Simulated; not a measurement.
## TiRh: pressure against volume scale

Results calculated with an electronic-structure code, not measured. Periodic Kohn-Sham DFT of a crystal at fixed atoms, scaled to volume_scale times the given cell; pressure positive in compression, energy less spherical unpolarised free atoms, largest_vzz the field gradient of largest size among the nuclei.

The cell before it is scaled or strained (space group P4/mmm, No. 123):
```
cell vectors (Å)
   2.9880     0.0000     0.0000
   0.0000     2.9880     0.0000
   0.0000     0.0000     3.3500
atoms (fractions of the cell vectors)
Ti  0.50000  0.50000  0.50000
Rh  0.00000  0.00000  0.00000
```

Settings of every row: method frozen-core PAW; functional PBE; relativity scalar; k mesh 11x11x10; filling fermi-dirac; smearing width 0.05 eV; wave cutoff 420 eV; paw set soft_2.

Atom start moment: 0 on all atoms.

Limits: field gradient without spin-orbit coupling on heavy atoms; no gap: field gradients move with the k mesh.

```
row  volume scale  V (Å³/atom)  pressure (GPa)  largest V_zz (1e21 V/m^2)
  1        0.9405       14.065          14.043                      2.619
  2          0.97       14.506               ?                          ?
  3             1       14.955           0.545                      1.838
  4          1.03       15.403          -4.776                      1.527
  5          1.06       15.852          -9.291                      1.252
```

Question: what pressure should row 2 give?

Worked fit of pressure. Take u = (V_r/V)^(2/3) − 1 with V_r = 15.179 Å³ an atom, which is twice the finite (Eulerian) strain; such expansions in the strain, on which the Birch-Murnaghan equation of state is built, carry the rest volume and the bulk modulus. The shown rows have u = 0.05213, 0.00996, -0.00972, -0.02851. Least squares give pressure = −2.2257 + 270.503 × u + 797.42 × u² GPa; a straight line predicts inner rows, each left out in turn, worse (root mean square 0.79 against 0.0074 GPa). The rows lie off it by 0.000, -0.003, 0.004, -0.001. The pressure vanishes at u = 0.0080, or V = 15 Å³ an atom, and there the bulk modulus at fixed shape and fractions is B = −V dP/dV = (2/3)(1 + u) dP/du = 190 GPa. Letting shape and atoms relax would as a rule lower it, by much in layered, chain or molecular crystals. The withheld row has u = 0.0307, so the fit gives −2.2257 + 270.503 × (0.0307) + 797.42 × (0.0307)² = 6.830 GPa.

The calculation gave 6.807 GPa. The fit lies 0.023 GPa (0.099 % of the column's range) above it; its largest miss of a shown row is 0.004 GPa.

The other values of row 2: largest V_zz 2.207 1e21 V/m^2.

Time and hardware: 5 timed runs behind this (inputs of 2 atoms) took 4 to 14 s of wall time each (median 4.3 s), on one thread (processor not recorded). The program was a development build.
